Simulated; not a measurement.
# Ni: input and output of an SCF run

We look at Ni: an experimental structure (space group Fm-3m), with 1 atom per cell. Source: COD entry 9012997; the sample's temperature and pressure aren't taken into account, and it need not be the stable phase.

These are results of DFT, PBE+U, PAW, plane waves, scalar-relativistic, not measurements.

Input:

```yaml
crystal:
  lattice:
    - [0.0, 1.7693, 1.7693]
    - [1.7693, 0.0, 1.7693]
    - [1.7693, 1.7693, 0.0]
  atoms:
    - { symbol: Ni, position: [0.0, 0.0, 0.0], spin: 2.0 }
magnetization:
  spin_polarized: true
hamiltonian:
  xc: pbe
  pseudopotentials: { kind: paw }
  hubbard: { sites: [{ species: Ni, l: d, u_eff: 6.2 }] }
basis:
  ecutwfc: 420
kpoints:
  mp_grid: { grid: [13, 13, 13] }
scf:
  occupations: { method: fermi_dirac, width: 0.1 }
  lower_state_search: "off"
  algorithm: density_mixing
  max_iter: 60
  mixing: { algorithm: anderson, ndim: 1, beta: 0.2, preconditioner: kerker }
output:
  forces: true
  stress: true
```

The run was started with:
```sh
dft run input.yaml --threads 2 --pin off --max-ram 5120MiB --backend cpu --events-out ev --progress --plain --runs-dir out
```

Output (shortened):

```
Ni: projections on atomic orbitals take those of the free atom [Ne] 3s2 3p6 3d8 4s2, of charge +0.00 (hamiltonian.pseudopotentials.projection_atoms); the dataset's partial waves leave at most 1.6e-6 of an orbital's norm unspanned inside its sphere
Pseudopotentials: kind: paw
Pseudopotential: Ni, paw, valence charge 18, recommended cutoff 420 eV (normal), Ni.paw
Functional definition: PBE
Crystal: 1 atoms, lattice volume = 11.077 Å³
Basis set: ecut = 420 eV, 181 PW (Γ), exchange–correlation on 36×36×36 points (8 copies of the dense FFT grid, shifted against one another)
Bands: 14, of which v1, the nominal top of the filled ones, is band 9 counted from 1 (8 counted from 0)
Symmetry: 48 space group operations
Space group: Fm-3m (ITA 225), of the structure as read, at distance tolerance 2.2e-5 Å
Magnetic group: BNS 225.116 (UNI 1618), of the structure as read, at distance tolerance 2.2e-5 Å
k-points: 84 of 2197
Non-local potential: Ni, projectors of the file, l = 0: 3, l = 1: 2, l = 2: 3, l = 3: 1
Initial density: superposition of atomic densities (chi_scale 0.1, normalization cell)
Starting moments: Σ|m| = 2 μB on 1 of 1 site
Initial wavefunctions: pseudopotential atomic-orbital guess
Functional: x = pbe(κ = 0.804, μ = 0.2195149727645171), c = pbe(β = 0.06672455060314922)
spin=Collinear: Kerker preconditioning applied to the charge; magnetization (m = ρ↑ − ρ↓) channel mixes plain (no charge-response kernel on spin).
iter 1 solved again at ethr=1.56e-3 eV; its pass at ethr=3.10e-3 eV (dr2=2.82e-1 eV) is discarded
SCF iter   1: F=—  HF=-5835.998192 eV  |F-HF|=—  |Δ(HF+E_count)|=         —  Δρ=1.42e-1 (↑8.13e-2 ↓1.42e-1)  dr2=2.76e-1  dr2_m=1.24e0  M=0.943 μB ∫|m|=1.126 μB  β_m=0.38  ethr=1.56e-3  ⟨swp⟩=1.0  Hψ=15876  notcnv=0
Mixer restart at iter 1: flushing history
spin-set hold released at iteration 1 (the charge has settled, or the pull on large starting moments outlasts its swing): the magnetisation degrees of freedom join the quasi-Newton model from the next iteration; the mixer history was flushed
SCF iter   2: F=—  HF=-5836.267887 eV  |F-HF|=—  |Δ(HF+E_count)|=   2.70e-1  Δρ=9.61e-2 (↑5.23e-2 ↓9.61e-2)  dr2=1.52e-1  dr2_m=5.43e-1  M=0.908 μB ∫|m|=1.109 μB  β_m=0.46  ethr=1.53e-3  ⟨swp⟩=2.0  Hψ=3097  notcnv=0
SCF iter   3: F=—  HF=-5836.431767 eV  |F-HF|=—  |Δ(HF+E_count)|=   1.64e-1  Δρ=6.33e-2 (↑2.79e-2 ↓6.33e-2)  dr2=1.07e-1  dr2_m=1.98e-1  M=0.874 μB ∫|m|=1.088 μB  β_m=0.63  ethr=8.43e-4  ⟨swp⟩=2.0  Hψ=3196  notcnv=0
SCF iter   4: F=—  HF=-5836.529444 eV  |F-HF|=—  |Δ(HF+E_count)|=   9.77e-2  Δρ=3.93e-2 (↑1.08e-2 ↓3.93e-2)  dr2=8.56e-2  dr2_m=4.78e-2  M=0.836 μB ∫|m|=1.064 μB  β_m=0.80  ethr=5.92e-4  ⟨swp⟩=2.0  Hψ=3371  notcnv=0  defer=14
SCF iter   5: F=—  HF=-5836.609070 eV  |F-HF|=—  |Δ(HF+E_count)|=   7.96e-2  Δρ=2.53e-2 (↑9.79e-3 ↓2.53e-2)  dr2=6.83e-2  dr2_m=8.34e-3  M=0.807 μB ∫|m|=1.042 μB  β_m=0.80  ethr=4.76e-4  ⟨swp⟩=1.9  Hψ=3218  notcnv=0  defer=16
[... 48 iterations left out ...]
SCF iter  54: F=—  HF=-5836.945707 eV  |F-HF|=—  |Δ(HF+E_count)|=   2.19e-7  Δρ=3.56e-5 (↑2.48e-5 ↓3.56e-5)  dr2=2.11e-7  dr2_m=3.52e-8  M=0.688 μB ∫|m|=0.850 μB  β_m=0.80  ethr=1.40e-9  ⟨swp⟩=1.0  Hψ=2300  notcnv=0  defer=28
SCF iter  55: F=—  HF=-5836.945707 eV  |F-HF|=—  |Δ(HF+E_count)|=   1.83e-7  Δρ=3.29e-5 (↑2.26e-5 ↓3.29e-5)  dr2=1.77e-7  dr2_m=2.98e-8  M=0.688 μB ∫|m|=0.849 μB  β_m=0.80  ethr=1.17e-9  ⟨swp⟩=1.0  Hψ=2300  notcnv=0  defer=28
SCF iter  56: F=—  HF=-5836.945707 eV  |F-HF|=—  |Δ(HF+E_count)|=   1.54e-7  Δρ=3.04e-5 (↑2.06e-5 ↓3.04e-5)  dr2=1.49e-7  dr2_m=2.53e-8  M=0.688 μB ∫|m|=0.849 μB  β_m=0.80  ethr=9.84e-10  ⟨swp⟩=1.0  Hψ=2300  notcnv=0  defer=28
SCF iter  57: F=—  HF=-5836.945707 eV  |F-HF|=—  |Δ(HF+E_count)|=   1.29e-7  Δρ=2.81e-5 (↑1.88e-5 ↓2.81e-5)  dr2=1.25e-7  dr2_m=2.14e-8  M=0.688 μB ∫|m|=0.849 μB  β_m=0.80  ethr=8.26e-10  ⟨swp⟩=1.0  Hψ=2300  notcnv=0  defer=28
SCF iter  58: F=—  HF=-5836.945707 eV  |F-HF|=—  |Δ(HF+E_count)|=   1.09e-7  Δρ=2.60e-5 (↑1.72e-5 ↓2.60e-5)  dr2=1.05e-7  dr2_m=1.81e-8  M=0.688 μB ∫|m|=0.849 μB  β_m=0.80  ethr=6.94e-10  ⟨swp⟩=1.0  Hψ=5325  notcnv=0
SCF iter  59: F=—  HF=-5836.945707 eV  |F-HF|=—  |Δ(HF+E_count)|=   9.16e-8  Δρ=2.40e-5 (↑1.57e-5 ↓2.40e-5)  dr2=8.84e-8  dr2_m=1.53e-8  M=0.688 μB ∫|m|=0.849 μB  β_m=0.80  ethr=5.56e-10  ⟨swp⟩=3.0  Hψ=5597  notcnv=0
SCF iter  60: F=—  HF=-5836.945707 eV  |F-HF|=—  |Δ(HF+E_count)|=   7.73e-8  Δρ=2.22e-5 (↑1.44e-5 ↓2.22e-5)  dr2=7.43e-8  dr2_m=1.30e-8  M=0.688 μB ∫|m|=0.849 μB  β_m=0.80  ethr=4.91e-10  ⟨swp⟩=3.0  Hψ=5523  notcnv=0
Error: did not converge after 60 iterations: onsite_residual = 3.73e-7 (threshold 1.00e-7), under the density mixer `anderson` [...]
```

A static U favours moments and orbital order; the result depends on U and need not be the measured state. With one magnetic atom in the cell its copies can only be parallel; orders in a larger cell may lie lower. Only one magnetic start was run, with no search, so the state need not be the lowest. The U is a test value, not one fitted to this metal, and a U on a metal's d shells tends to overstate moments.

The run took 4.4 s on 2 threads of Arm Neoverse V1, with other jobs on the host, peak memory 0.24 GiB.
